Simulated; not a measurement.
Input and command of a calculation (plane waves; scalar-relativistic PAW potentials unless the input names others):

```yaml
crystal:
  lattice:
    - [2.45674354, 0.0, 0.0]
    - [0.0, 3.54869945, 0.0]
    - [0.0, 0.0, 26.45853868]
  atoms:
    - { symbol: S, position: [0.25, 0.6305722438, 0.4216335838] }
    - { symbol: S, position: [0.25, 0.216174491, 0.4216340166] }
    - { symbol: Hf, position: [0.75, 0.4233746477, 0.4633387627] }
    - { symbol: S, position: [0.75, 0.9233743705, 0.48693033] }
    - { symbol: S, position: [0.25, 0.4233746929, 0.51306967] }
    - { symbol: Hf, position: [0.25, 0.9233744157, 0.5366612373] }
    - { symbol: S, position: [0.75, 0.1305745724, 0.5783659834] }
    - { symbol: S, position: [0.75, 0.7161768196, 0.5783664162] }
  periodic: [true, true, false]
basis:
  ecutwfc: 420
kpoints:
  mp_grid: { grid: [8, 6, 1] }
hamiltonian:
  xc: pbe
  dispersion: d3bj
scf:
  occupations: { method: gaussian, width: 0.02 }
  max_iter: 50
output:
  forces: true
  eigenvalues: true
  stress: true
```

```bash
dft run input.yaml --threads 2 --pin off --max-ram 5120MiB --backend cpu --events-out ev --progress --plain --runs-dir out
```

Abridged log:
```
Warning: the atoms were moved onto the symmetric positions of the space group found under crystal.symmetry.tolerance 1.0e-5 (fractional; ...
Basis set: ecut = 420 eV, 5421 PW (Γ), exchange–correlation on 36×48×432 points (8 copies of the dense FFT grid, shifted against one another)
Bands: 53, of which v1, the nominal top of the filled ones, is band 44 counted from 1 (43 counted from 0)
Symmetry: 8 space group operations
k-points: 20 of 48
SCF iter   1: F=—  HF=-36751.802979 eV  |F-HF|=—  |Δ(HF+E_count)|=         —  Δρ=6.00e-2  dr2=2.63e1  ethr=1.77e-3  ⟨swp⟩=27.1  Hψ=13322  notcnv=0  defer=3
SCF iter   2: F=—  HF=-36748.875506 eV  |F-HF|=—  |Δ(HF+E_count)|=    2.93e0  Δρ=4.08e-2  dr2=6.81e0  ethr=1.77e-3  ⟨swp⟩=7.3  Hψ=4489  notcnv=0  defer=75
SCF iter   3: F=—  HF=-36748.479426 eV  |F-HF|=—  |Δ(HF+E_count)|=   3.96e-1  Δρ=2.47e-2  dr2=1.23e1  ethr=1.77e-3  ⟨swp⟩=9.9  Hψ=5018  notcnv=0  defer=77
SCF iter   4: F=—  HF=-36747.117804 eV  |F-HF|=—  |Δ(HF+E_count)|=    1.36e0  Δρ=7.57e-3  dr2=3.37e-1  ethr=1.77e-3  ⟨swp⟩=8.7  Hψ=4024  notcnv=0  defer=75
SCF iter   5: F=—  HF=-36747.093377 eV  |F-HF|=—  |Δ(HF+E_count)|=   2.44e-2  Δρ=3.26e-3  dr2=2.36e-2  ethr=3.83e-4  ⟨swp⟩=5.8  Hψ=3066  notcnv=0  defer=81
SCF iter   6: F=—  HF=-36747.090487 eV  |F-HF|=—  |Δ(HF+E_count)|=   2.89e-3  Δρ=1.52e-3  dr2=4.16e-3  ethr=2.68e-5  ⟨swp⟩=5.2  Hψ=3551  notcnv=0  defer=81
SCF iter   7: F=—  HF=-36747.092414 eV  |F-HF|=—  |Δ(HF+E_count)|=   1.93e-3  Δρ=3.51e-4  dr2=6.47e-4  ethr=4.73e-6  ⟨swp⟩=5.0  Hψ=3151  notcnv=0  defer=81
SCF iter   8: F=—  HF=-36747.092512 eV  |F-HF|=—  |Δ(HF+E_count)|=   9.79e-5  Δρ=1.04e-4  dr2=4.08e-5  ethr=7.35e-7  ⟨swp⟩=4.3  Hψ=2762  notcnv=0  defer=81
SCF iter   9: F=—  HF=-36747.092689 eV  |F-HF|=—  |Δ(HF+E_count)|=   1.78e-4  Δρ=2.88e-5  dr2=3.21e-6  ethr=4.64e-8  ⟨swp⟩=4.5  Hψ=3285  notcnv=0  defer=81
SCF iter  10: F=—  HF=-36747.092690 eV  |F-HF|=—  |Δ(HF+E_count)|=   3.25e-7  Δρ=7.63e-6  dr2=2.90e-7  ethr=3.64e-9  ⟨swp⟩=3.8  Hψ=2965  notcnv=0  defer=81
SCF iter  11: F=-36747.092690 eV  HF=-36747.092690 eV  |F-HF|=6.15e-9  |Δ(HF+E_count)|=   2.67e-7  Δρ=1.77e-6  dr2=1.13e-8  ethr=1.14e-10  ⟨swp⟩=37.6  Hψ=13779  notcnv=0
SCF 1 converged in 11 iterations: F = -36747.092690 eV  dr2 = 1.13e-8
SCF converged after 11 iterations
Free energy (F): -36747.092690 eV
Harris-Foulkes:  -36747.092690 eV  (|F-HF|=6.15e-9)
Internal energy: -36747.092685 eV  (E = F + TS)
E sigma→0 (E₀):  -36747.092688 eV
Entropy (-TS):   -0.000004 eV (-0.001 meV/atom)
Fermi energy:    -3.659076 eV
  E_disp       = -5.873409  (pairwise vdW)
--- Forces (eV/Å), atoms counted from 1 ---
  atom   1  S      0.00000000    50.24156721   -30.39897530
  atom   2  S      0.00000000   -50.24156721   -30.39897530
  atom   3  Hf     0.00000000     0.00000000     6.19393813
  atom   4  S      0.00000000     0.00000000   -21.55061614
  atom   5  S      0.00000000     0.00000000    21.55061614
  atom   6  Hf     0.00000000     0.00000000    -6.19393813
  atom   7  S      0.00000000    50.24156721    30.39897530
  atom   8  S      0.00000000   -50.24156721    30.39897530
--- 2D stress c σ (N/m, compression-positive) ---
      523.983470       0.000000       0.000000
        0.000000     615.742597       0.000000
        0.000000       0.000000       0.000000
  P = ½ c Tr σ = 569.8630 N/m
  ° read free of the cell's end (the report's vacuum.weakly_bound_levels)
  °? not known for the slab's own: over its row's bound_up_to_ev there, or no deeper under its free states than its continued_xc_part_ev in size
```

Question: The run was meant for a cell not far from equilibrium. What should be changed?

Answer: The fault is a lattice far too small (lattice vectors times 0.700). Setting it back cures it. The log, from which this was withheld above, says: «Warning: crystal.periodic: the lattice vector that does not repeat stood 0.000° off the slab's normal, 26.459 Å along it as the deck builds it. ...» The run converged all the same, with an energy at zero smearing 15.0 eV/atom above the reference's, largest force 58.722 eV/Å, no gap on the mesh, so convergence alone doesn't show that an input is right. A reference run of the cell with lattice vectors 3.5096 0.0000 0.0000; 0.0000 5.0696 0.0000; 0.0000 0.0000 37.7979 Å and the atoms in their places converged, and the end of its own relaxation has largest force 0.006 eV/Å, gap on the mesh 0.86 eV.

Time: 18 s on 2 threads of Intel(R) Xeon(R) Platinum 8488C (Sapphire Rapids) (shared host), peak memory 0.67 GiB.